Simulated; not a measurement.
**ZrB: moving Zr off its site**

ZrB, Fm-3m, a = 4.650 Å (as given, not relaxed at this level: 29.4 GPa). The structure is a COD entry; whether it is the stable form wasn't checked. The program: PBEsol, PAW, 420 eV, Γ-centred 18×18×18 mesh on 2 atoms, Gaussian smearing 0.15 eV; no spin polarisation.

```yaml
crystal:
  lattice:
    - [0.00000, 2.32500, 2.32500]
    - [2.32500, 0.00000, 2.32500]
    - [2.32500, 2.32500, 0.00000]
  atoms:
    - { symbol: Zr, position: [0.00000, 0.00000, 0.00000] }
    - { symbol: B, position: [0.50000, 0.50000, 0.50000] }
```

Atom 1 (Zr) moves by x along the unit vector (0.000, -0.707, -0.707), with its periodic images; all else is held. y is the free energy of the cell over the start, F the force along the path summed over the moved atoms. Symmetry makes y even in x.

| x (Å) | y (meV) | F (eV/Å) |
| --- | --- | --- |
| -0.5000 | ? | ? |
| -0.2500 | 331.2 | 2.74 |
| 0.0000 | 0.0 | 0.00 |
| 0.0625 | 19.9 | -0.64 |
| 0.1250 | 80.2 | -1.30 |
| 0.1875 | 183.0 | -2.00 |
| 0.3125 | 526.1 | -3.49 |
| 0.3750 | 767.7 | -4.24 |
| 0.4375 | 1055.8 | -4.98 |

Fit y = c2 x² + c4 x⁴ to the energies of the other rows, give the force constant, and predict energy and force of the missing row.

Least squares on the rows shown. y = 5219.2 x² + 1588.0 x⁴. The force constant is 2 c2 = 10.4 eV/Å², for the cell as given, at 29.4 GPa (for all images moving together, not for a lone atom). With two atoms in a cubic cell this is the optical mode at Γ (in a metal it hangs on mesh and smearing): ω = 521.5 √(2 c2/μ) = 542 cm⁻¹ for μ = 9.66 u. The force −dy/dx at the missing row is 6.01 eV/Å (computed 5.67). At x = -0.5000 the fit asked for gives 1404.0 meV. The run gave 1389.3 meV, so the fit is 14.7 meV too high, 1.1 % of the span of the series, against an rms of 1.7 meV on the fitted rows. The row lies outside the fitted range. With a term in x⁶ added, a fit to the same known rows predicts 1381.2 meV, a smaller miss on the other side.

Time and hardware: 9 of the runs behind this (PBEsol single point; inputs of 2 atoms) took 4 to 38 s of wall time each (median 26 s), on one thread of Arm Neoverse V1 or Arm Neoverse V2. Launch command: `dft run input.yaml --threads 1 --pin off --max-ram 2560MiB --backend cpu --events-out ev --progress --plain --runs-dir out`. The hosts were shared, so the times are rough. The program was a development build.
